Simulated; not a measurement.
A run of the program is set up as follows.

The input input.yaml:

```yaml
crystal:
  lattice:
    - [-2.0303375, 2.0303375, 2.851094]
    - [2.0303375, -2.0303375, 2.851094]
    - [2.0303375, 2.0303375, -2.851094]
  atoms:
    - { symbol: Cu, position: [0.5, 0.5, 0.0] }
    - { symbol: Al, position: [0.25, 0.75, 0.5] }
    - { symbol: Al, position: [0.75, 0.25, 0.5] }
kpoints:
  mp_grid: { grid: [9, 9, 9] }
  band_path:
    path:
      - [0.0, 0.0, 0.0]
      - [0.0, 0.0, 0.5]
      - [-0.2535615536, 0.2535615536, 0.5]
      - [-0.3767807768, 0.3767807768, 0.3767807768]
      - [0.0, 0.0, 0.0]
      - [0.5, 0.5, -0.5]
      - [0.3767807768, 0.6232192232, -0.3767807768]
      - [0.0, 0.5, 0.0]
    npoints: 8
scf:
  occupations: { method: fermi_dirac, width: 0.05 }
hamiltonian:
  xc: r2scan
  pseudopotentials: { kind: all_electron, lapw: { basis_error: 0.002 } }
output:
  forces: true
  stress: true
  eigenvalues: true
```

Potentials or basis: all-electron LAPW, scalar-relativistic.

Run with:

```sh
$ dft run input.yaml --threads 2 --pin off --max-ram 8192MiB --backend cpu --events-out ev --progress --plain --runs-dir out
```

Q: Predict the pressure.

A: 0.4 GPa.

Q: What does it give for the band gap along the path?

A: None (metal or under the smearing width).

Stress tensor (GPa, compression positive):
```
0.32 0.00 0.00
0.00 0.32 0.00
0.00 0.00 0.50
```

Time and hardware: the r2SCAN band structure behind this (3 atoms in its input) took 15 s (wall time) on 2 threads of Arm Neoverse V2, with a peak memory of 0.46 GiB. The host was shared, and the program was a development build.
